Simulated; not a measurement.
Free-standing chains of the atoms of CdO, named by their start (strip: triangular double chain, ladder: square double chain); atoms and period are relaxed, and energies count from relaxed bulk CdO (Fm-3m, 13.55 Å³/atom, gap on the mesh 0.00 eV).

The calculation used DFT PBE, scalar-relativistic, plane waves, PAW.

Cutoff 420 eV, Gaussian smearing of 0.05 eV, energies at zero smearing, symmetry of each start kept, collinear spin where a moment is listed.

```json
{"start": "linear chain", "atoms": "2", "k mesh": "1×1×15", "excess energy (eV per host atom)": "0.716", "period (Å)": "3.873", "gap on the mesh (eV)": "1.81", "highest filled level or Fermi level under vacuum (eV)": "5.21"}
{"start": "dimerised chain", "atoms": "2", "k mesh": "1×1×15", "excess energy (eV per host atom)": "0.716", "period (Å)": "3.873", "gap on the mesh (eV)": "1.81", "highest filled level or Fermi level under vacuum (eV)": "5.21"}
{"start": "zigzag chain", "atoms": "2", "k mesh": "1×1×17", "excess energy (eV per host atom)": "0.703", "period (Å)": "3.835", "gap on the mesh (eV)": "1.99", "highest filled level or Fermi level under vacuum (eV)": "5.33"}
{"start": "ladder chain", "atoms": "4", "k mesh": "1×1×15", "excess energy (eV per host atom)": "0.523", "period (Å)": "4.034", "gap on the mesh (eV)": "1.49", "highest filled level or Fermi level under vacuum (eV)": "5.17"}
{"start": "strip chain*", "atoms": "2", "k mesh": "1×1×28", "excess energy (eV per host atom)": "0.703", "period (Å)": "3.833", "gap on the mesh (eV)": "1.98", "highest filled level or Fermi level under vacuum (eV)": "5.32"}
```

Zero in every row: size of the moment (μB per cell).

* ends far from its start.

An odd mesh misses points on the zone edge, so a gap read on it can be too wide.

Each run keeps its start's symmetry and one magnetic start, so lower states can exist. Rows stand on unlike meshes and boxes, so starts that end alike can differ by a few hundredths of an eV per atom.

Cost: 5 runs of about 11 core-minutes in all, on Intel Xeon Platinum 8488C (Sapphire Rapids) (shared hosts).